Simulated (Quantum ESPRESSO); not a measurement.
MgCd under changes of volume

One of the cells (26.143 Å³/atom); the others are scaled copies at fixed shape and fractional positions:

```xyz
2
Lattice="0.0000 2.9679 2.9679 2.9679 0.0000 2.9679 2.9679 2.9679 0.0000" Properties=species:S:1:pos:R:3 pbc="T T T"
Cd    0.0000    0.0000    0.0000
Mg    2.9679    2.9679    2.9679
```

The cell comes from a database or a generator and needn't be the stable form of this composition.

```yaml
Program: Quantum ESPRESSO 7.5
Functional: PBE
Potentials_or_basis: SSSP 1.3 efficiency PBE
Cutoff: 816 eV
Density_cutoff: 6531 eV
k_mesh: 8 × 8 × 8
Occupations: fermi-dirac, width 0.05 eV
Spin: no spin polarisation
```

```tsv
volume (Å³/atom)	energy over the lowest point (meV/atom)	pressure (GPa)
24.574	6.26	1.6
25.097	1.98	0.9
25.620	0.00	0.2
26.143	0.08	-0.4
26.666	?	?
27.188	5.57	-1.4
27.711	10.63	-1.8
```

Task: What does the run at 26.666 Å³/atom give?

Result: Energy over the lowest point 2.00 meV/atom; pressure -0.9 GPa.

Worked out: A Birch-Murnaghan fit of order 3 (a polynomial in V^(-2/3)) to the other rows has its minimum at 25.86 Å³/atom with B0 = V·E''(V) = 30 GPa and B' = 4.4. It gives 2.00 meV/atom at 26.666 Å³/atom, against the run's 2.00, and -dE/dV = -0.9 GPa, against -0.9.

Energies are extrapolated to zero smearing.

Run times: 7 timed runs behind this (PBE single point; inputs of 2 atoms) took 19 to 22 s of wall time each (median 21 s), on one thread of Intel Xeon Platinum 8488C (Sapphire Rapids). Launch command: `OMP_NUM_THREADS=1 pw.x -in pw.in > pw.out`. The hosts were shared with other jobs, which can slow a run.
